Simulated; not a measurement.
## YAs: the change of pressure with volume scale

All results are calculated. Periodic Kohn-Sham DFT of a crystal at fixed atoms, scaled to volume_scale times the given cell; pressure positive in compression, energy less spherical unpolarised free atoms, largest_vzz the field gradient of largest size among the nuclei.

The cell before it is scaled or strained (space group Fm-3m, No. 225):
```
CELL_PARAMETERS angstrom
0.00000 2.89300 2.89300
2.89300 0.00000 2.89300
2.89300 2.89300 0.00000
ATOMIC_POSITIONS crystal
Y 0.00000 0.00000 0.00000
As 0.50000 0.50000 0.50000
```

Settings of every row: method frozen-core PAW; functional PBE; relativity scalar; k mesh 12x12x12; filling fermi-dirac; smearing width 0.05 eV; wave cutoff 420 eV; paw set soft_2.

Atom start moment: 0 on all atoms.

| row | volume scale | V (Å³/atom) | pressure (GPa) |
| --- | --- | --- | --- |
| 1 | 0.95 | 23.002 | ? |
| 2 | 0.975 | 23.607 | 3.792 |
| 3 | 1 | 24.213 | 1.597 |
| 4 | 1.025 | 24.818 | -0.343 |
| 5 | 1.05 | 25.423 | -2.058 |

Question: what pressure should row 1 give?

Worked fit of pressure. Take u = (V_r/V)^(2/3) − 1 with V_r = 24.516 Å³ an atom, which is twice the finite (Eulerian) strain; such expansions in the strain, on which the Birch-Murnaghan equation of state is built, carry the rest volume and the bulk modulus. The shown rows have u = 0.02551, 0.00833, -0.00813, -0.02393. Least squares give pressure = 0.5954 + 117.858 × u + 291.74 × u² GPa; a straight line predicts inner rows, each left out in turn, worse (root mean square 0.11 against 0.001 GPa). The rows lie off it by 0.000, 0.000, 0.001, 0.000. The pressure vanishes at u = -0.0051, or V = 24.71 Å³ an atom, and there the bulk modulus at fixed shape and fractions is B = −V dP/dV = (2/3)(1 + u) dP/du = 76.2 GPa. The withheld row has u = 0.04341, so the fit gives 0.5954 + 117.858 × (0.04341) + 291.74 × (0.04341)² = 6.261 GPa.

The calculation gave 6.276 GPa. The fit lies 0.015 GPa (0.18 % of the column's range) below it; its largest miss of a shown row is 0.001 GPa. This row lies beyond the range of the fit.

Time and hardware: 5 timed runs behind this (inputs of 2 atoms) took 3.8 to 13 s of wall time each (median 4.6 s), on one thread (processor not recorded). Launch command: `dft run input.yaml --threads 1 --pin off --max-ram 2048MiB --backend cpu --events-out ev --progress --plain --runs-dir out`. The program was a development build.
